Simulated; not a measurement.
**MgSe: squeezing one contact**

An exercise on one series of results from a longer session: the logs are not shown, and one member is left open.

Method: DFT r²SCAN, with the methods named in each step.

### The starting structure

Symmetry: F-43m, No. 216, cubic system. The conventional cell has a = 5.938 Å, b = 5.938 Å, c = 5.938 Å, α = 90.00°, β = 90.00°, γ = 90.00°. Around Mg (site symmetry -43m) lie 4 Se at 2.57 Å. Se (site symmetry -43m) has 4 Mg at 2.57 Å as nearest neighbours.

Coordinates:

```cif
data_structure
_symmetry_space_group_name_H-M 'P 1'
_symmetry_Int_Tables_number 1
_cell_length_a 4.1987
_cell_length_b 4.1987
_cell_length_c 4.1987
_cell_angle_alpha 60.000
_cell_angle_beta 60.000
_cell_angle_gamma 60.000
_cell_volume 52.34
loop_
_atom_site_label
_atom_site_type_symbol
_atom_site_fract_x
_atom_site_fract_y
_atom_site_fract_z
_atom_site_occupancy
Mg1 Mg 0.00000 0.00000 0.00000 1
Se1 Se 0.75000 0.75000 0.75000 1
```

Atoms are numbered in the order of the input: Mg1, Se2.

The first run:

Contents of input.yaml:

```yaml
crystal:
  lattice:
    - [0.0, 2.9689276942, 2.9689276942]
    - [2.9689276942, 0.0, 2.9689276942]
    - [2.9689276942, 2.9689276942, 0.0]
  atoms:
    - { symbol: Mg, position: [0.0, 0.0, 0.0] }
    - { symbol: Se, position: [0.75, 0.75, 0.75] }
kpoints:
  mp_grid: { grid: [7, 7, 7] }
scf:
  occupations: { method: fermi_dirac, width: 0.03 }
hamiltonian:
  xc: r2scan
  pseudopotentials: { kind: all_electron, lapw: { basis_error: 0.001 } }
output:
  forces: true
  stress: true
  eigenvalues: true
  populations: true
```

Run with:

```bash
dft run input.yaml --threads 1 --pin off --max-ram 2048MiB --backend cpu --events-out ev --progress --plain --runs-dir out
```

Among the steps run: The bond as given, LAPW; Shortest bond scaled by 1, crystal datasets; Shortest bond scaled by 0.88, LAPW; Shortest bond scaled by 0.82, LAPW; Shortest bond scaled by 0.76, LAPW; Shortest bond scaled by 0.7, LAPW; Shortest bond scaled by 0.7, crystal datasets.

One of the session's tables, all rows but one given; the rest of the session is left out.

| method | length (Å) | force along the bond (eV/Å) | pressure (GPa) | gap on the k mesh (eV) | largest force (eV/Å) |
| --- | --- | --- | --- | --- | --- |
| LAPW | 1.800 | 18.166 | 26.86 | 2.99 | 18.166 |
| LAPW | 1.954 | 10.444 | 14.71 | 2.99 | 10.444 |
| LAPW | 2.108 | 5.714 | 7.11 | 3.04 | 5.714 |
| LAPW | 2.263 | 2.825 | 2.80 | 3.13 | 2.825 |
| LAPW | 2.571 | 0.000 | 0.22 | 3.36 | 0.000 |
| PAW | 1.800 | 18.040 | 26.65 | 2.99 | 18.040 |
| PAW | 1.954 | ? | ? | ? | ? |
| PAW | 2.108 | 5.709 | 7.12 | 3.04 | 5.709 |
| PAW | 2.263 | 2.824 | 2.81 | 3.13 | 2.824 |
| PAW | 2.571 | 0.000 | 0.23 | 3.36 | 0.000 |
| PAW (source dft) | 1.800 | 18.191 | 26.91 | 2.99 | 18.192 |
| crystal datasets | 1.800 | 18.168 | 26.86 | 2.99 | 18.168 |
| crystal datasets | 2.571 | 0.000 | 0.22 | 3.36 | 0.000 |

**Question.** Estimate the row for PAW, 1.954.

As computed: force along the bond (eV/Å): 10.422; pressure (GPa): 14.68; gap on the k mesh (eV): 2.99; largest force (eV/Å): 10.422. In the column «force along the bond (eV/Å)» it lies between LAPW, 2.108 (5.714) and LAPW, 1.954 (10.444).

Caveats from the session: Rows by PAW come from runs of the same series that aren't printed here. Warnings in the runs' records: crystal datasets made.

Time and hardware: 13 timed runs behind this (inputs of 2 atoms) took 6.1 to 53 s of wall time each (median 12 s), on one thread of Arm Neoverse V2. The hosts were shared, so the times are rough. The program was a development build.
